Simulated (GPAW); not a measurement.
Runs of GPAW 26.7.0 on AlCu. It takes space group Pm-3m (No. 221, cubic). The conventional cell has a = 2.998 Å, b = 2.998 Å, c = 2.998 Å, α = 90.00°, β = 90.00°, γ = 90.00°. Around Cu (site symmetry m-3m) lie 8 Al at 2.60 Å. Around Al (site symmetry m-3m) lie 8 Cu at 2.60 Å. The cell comes from a database or a generator and needn't be the stable form of this composition.

```tsv
task	level	potentials or basis	cell	optimizer	fmax	max steps	convergence	band path	gap on the mesh (eV)	pressure (GPa)	relaxed volume (Å³/atom)
relaxation of cell and atoms	PBEsol+D4	PAW data sets generated in the run's folder for this functional, pw	relaxed	BFGS	0.02 eV/Å	60	density=1e-05 forces=0.0001	-	none	0.0	(b)
band structure	PBEsol	PAW data sets generated in the run's folder for this functional, pw	as given	-	-	-	-	GXMGRX,MR	-	-3.8	-
relaxation of cell and atoms	PBEsol	PAW data sets generated in the run's folder for this functional, pw	relaxed	BFGS	0.02 eV/Å	60	density=1e-05 forces=0.0001	-	none	0.2	(a)
relaxation of cell and atoms	PBEsol+D3	PAW data sets generated in the run's folder for this functional, pw	relaxed	BFGS	0.02 eV/Å	60	density=1e-05 forces=0.0001	-	none	-0.1	12.60
band structure	LDA	the program's PAW data sets (release 1.2.1) made for this functional, pw	as given	-	-	-	-	GXMGRX,MR	-	-8.0	-
relaxation of cell and atoms	PBEsol+D3(BJ)	PAW data sets generated in the run's folder for this functional, pw	relaxed	BFGS	0.02 eV/Å	60	density=1e-05 forces=0.0001	-	none	-0.1	12.49
relaxation of cell and atoms	PBEsol+D3(BJ)+ATM	PAW data sets generated in the run's folder for this functional, pw	relaxed	BFGS	0.02 eV/Å	60	density=1e-05 forces=0.0001	-	none	-0.1	12.60
```

Alike in all rows: no spin polarisation; k mesh 9 × 9 × 9; cutoff (eV) 600; smearing fermi-dirac 0.05 eV.

Q: Estimate the missing entries.

A: (a) 13.01; (b) 12.72.

Caveats: with this Cu data set, volumes or pressures lay over 1.5 % or 2 GPa off other programs in two to four cells of ten; the real-space grid changes only in steps as the cell moves (some runs); pairwise dispersion overbinds metals, which lowers pressure and volume (some runs).

A k mesh can miss the band edges.

A gap of «none» marks a metal or a gap under the smearing width.

Not every run made on this cell is shown here.

Cost: 7 timed runs behind this (inputs of 2 atoms) took 25 to 55 s of wall time each (median 50 s), on one thread of Arm Neoverse V1. Among them: LDA band structure, 25 s; PBEsol band structure, 29 s; PBEsol cell relaxation, 40 s; PBEsol+D3 cell relaxation, 50 s; PBEsol+D3(BJ) cell relaxation, 52 s; PBEsol+D4 cell relaxation, 55 s. The times give a sense of scale, and aren't a controlled comparison. The hosts were shared, so the times are rough.
